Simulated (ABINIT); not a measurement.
The system is HgS.

```xyz
2
Lattice="0.0000 2.7908 2.7908 2.7908 0.0000 2.7908 2.7908 2.7908 0.0000" Properties=species:S:1:pos:R:3 pbc="T T T"
Hg    0.0000    0.0000    0.0000
S     2.7908    2.7908    2.7908
```

Measurements of this composition are mostly on another form, of space group No. 152.

Base run:

```yaml
Program: ABINIT 10.8.3 (patched build)
Functional: PBE
Potentials_or_basis: JTH PAW PBE v2.0
Cutoff: 544 eV
k_mesh: 8 × 8 × 8
Occupations: fermi-dirac, width 0.05 eV
Spin: no spin polarisation
```

Its results: band gap on the k mesh none (metal or under the smearing width); pressure -0.5 GPa.

Task: The run is repeated on the same cell with these changes: functional from PBE to PBEsol; k mesh from 8 × 8 × 8 to 3 × 3 × 3. What comes out?

Result: Band gap on the k mesh none (metal or under the smearing width); pressure -1.8 GPa.

Several settings changed at once, so the effect can't be laid on one alone.

Caveats: some runs use coarse meshes; spin-orbit coupling is left out, which moves the levels of the heavy elements (some runs); the PAW data sets were made with another functional, which shifts forces and pressure a little (some runs).

Wall times with 2 atoms in the input: PBEsol single point, 24 s; PBE band structure, 2.4 min. They ran on one thread of Arm Neoverse N1. Launch command: `abinit run.abi > log 2>&1`. The times give a sense of scale, and aren't a controlled comparison. The hosts were shared, so the times are rough.
